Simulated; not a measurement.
## Pressure coefficients of GdZn

```xyz
2
Lattice="3.6180 0.0000 0.0000 0.0000 3.6180 0.0000 0.0000 0.0000 3.6180" Properties=species:S:1:pos:R:3 pbc="T T T"
Gd    0.0000    0.0000    0.0000
Zn    1.8090    1.8090    1.8090
```

The cell is COD entry 1522091, as deposited and not checked against the literature; nothing was relaxed.

Semilocal functionals without a Hubbard term describe localised f shells poorly; where the shell is localised, the real material differs.

The magnetic state is the one reached from the start moments; no search over orders was made, so it needn't be the ground state.

Spin–orbit coupling is left out, though it moves levels of the heavy atoms by tenths of an eV or more.

The calculation used DFT, PBE, all-electron LAPW, scalar-relativistic.

Sampling and basis: a Γ-centred 10×10×10 k mesh, Fermi–Dirac smearing of 0.05 eV, basis error target 0.5 meV/atom, spin-polarised from start moments Gd1 7 μB.

The cell is scaled evenly with fractional coordinates held.

```
V/V(cell)  P (GPa)  cell moment (μB)
   0.9800     0.60             7.520
   1.0000    -0.50             7.518
   1.0200    -1.49             7.514
   1.0400    -2.39             7.510
```

Q: From the rows at 0.9800 and 1.0200, what is the bulk modulus at the cell's volume?

A: B = −ΔP/Δln V = −[(-1.49) − (0.60)]/0.04001 = 52.2 GPa.

Q: How does the moment scale with volume?

A: dln M/dln V = ln(7.514/7.520)/0.04001 = -0.02: the moment hardly moves, as with a saturated or integer moment.

Q: Predict the row at V/V(cell) = 0.9600. How far is a linear estimate of P off?

A: P = 1.82 GPa, moment 7.522 μB. The linear estimate P(cell) − B ln(V/V(cell)) = 1.63 GPa misses by 0.19 GPa, since the modulus grows under compression.

Cost: 5 timed runs behind this (inputs of 2 atoms) took 56 to 77 s of wall time each (median 62 s), on one thread of Arm Neoverse V1. Launch command: `dft run input.yaml --threads 1 --pin off --max-ram 3072MiB --backend cpu --events-out ev --progress --plain --runs-dir out`. The hosts were shared, and the program was a development build.
